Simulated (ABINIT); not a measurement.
Input of an ABINIT 10.8.3 (patched build) run:

File run.abi:

```
pp_dirpath "./"
pseudos "Ga.upf, P.upf"

acell 3*1.0
rprim
     7.2597965397     0.0000000000     0.0000000000
    -3.6298982698     6.2871682298     0.0000000000
     0.0000000000     0.0000000000    11.9675084254
ntypat 2
znucl 31 15
natom 4
typat 1 1 2 2
xred
     0.3333333333     0.6666666667     0.0000544900
     0.6666666667     0.3333333333     0.5000544900
     0.3333333333     0.6666666667     0.3739455100
     0.6666666667     0.3333333333     0.8739455100

ecut 40.0

kptopt 1
ngkpt 6 6 3
nshiftk 1
shiftk 0.0 0.0 0.0

ixc 11

nband 22
occopt 3
tsmear 0.05 eV

nstep 100
tolvrs 1.0e-10

iomode 3
prtwf 0
prtden 0
prteig 0
prtebands 0
enunit 1
prtvol 2
```

Potentials or basis: PseudoDojo NC SR PBE v0.4.1 standard.

The run is started by

```bash
$ abinit run.abi > log 2>&1
```

(1) What does it give for the largest force?

(2) Predict the band gap on the k mesh.

(3) Predict the pressure.

Answers

(1) 0.006 eV/Å.

(2) 1.36 eV, direct.

(3) 2.6 GPa.

Caveat: an odd mesh through Γ misses points on the zone boundary, where band edges often lie.

Cost: the PBE single point behind this (4 atoms in its input) took 81 s on one thread of Arm Neoverse V2. The host was shared with other jobs.
